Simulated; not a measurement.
## Ca3TlN under changes of volume

One of the cells (24.314 Å³/atom); the others are scaled copies at fixed shape and fractional positions:

```
Tl Ca N
1.0
     4.95382    0.00000    0.00000
     0.00000    4.95382    0.00000
     0.00000    0.00000    4.95382
Tl Ca N
1 3 1
Direct
  0.00000 0.00000 0.00000
  0.00000 0.50000 0.50000
  0.50000 0.00000 0.50000
  0.50000 0.50000 0.00000
  0.50000 0.50000 0.50000
```

The cell comes from a database or a generator and needn't be the stable form of this composition.

- Program: an electronic-structure code
- Functional: PBE
- Potentials or basis: built-in PAW
- Cutoff: 420 eV (not typed: the program's choice for these potentials)
- k mesh: 6 × 6 × 6
- Occupations: fermi-dirac, width 0.05 eV
- Spin: no spin polarisation

```tsv
volume (Å³/atom)	energy over the lowest point (meV/atom)	pressure (GPa)
22.855	?	?
23.341	5.32	2.0
23.827	1.09	0.9
24.314	0.00	-0.1
24.800	1.75	-1.0
25.286	6.03	-1.8
25.773	12.61	-2.5
```

Problem. What does the run at 22.855 Å³/atom give?

Solution. Energy over the lowest point 13.02 meV/atom; pressure 3.2 GPa.

Worked out: A Birch-Murnaghan fit of order 3 (a polynomial in V^(-2/3)) to the other rows has its minimum at 24.25 Å³/atom with B0 = V·E''(V) = 47 GPa and B' = 4.4. It gives 13.06 meV/atom at 22.855 Å³/atom, against the run's 13.02, and -dE/dV = 3.2 GPa, against 3.2.

Energies are extrapolated to zero smearing.

Cost: 7 timed runs behind this (PBE single point; inputs of 5 atoms) took 2.1 to 2.8 s of wall time each (median 2.5 s), on 2 threads of Arm Neoverse V1. Launch command: `dft run input.yaml --threads 2 --pin off --max-ram 5120MiB --backend cpu --events-out ev --progress --plain --runs-dir out`. The hosts were shared, so the times are rough. The program was a development build.
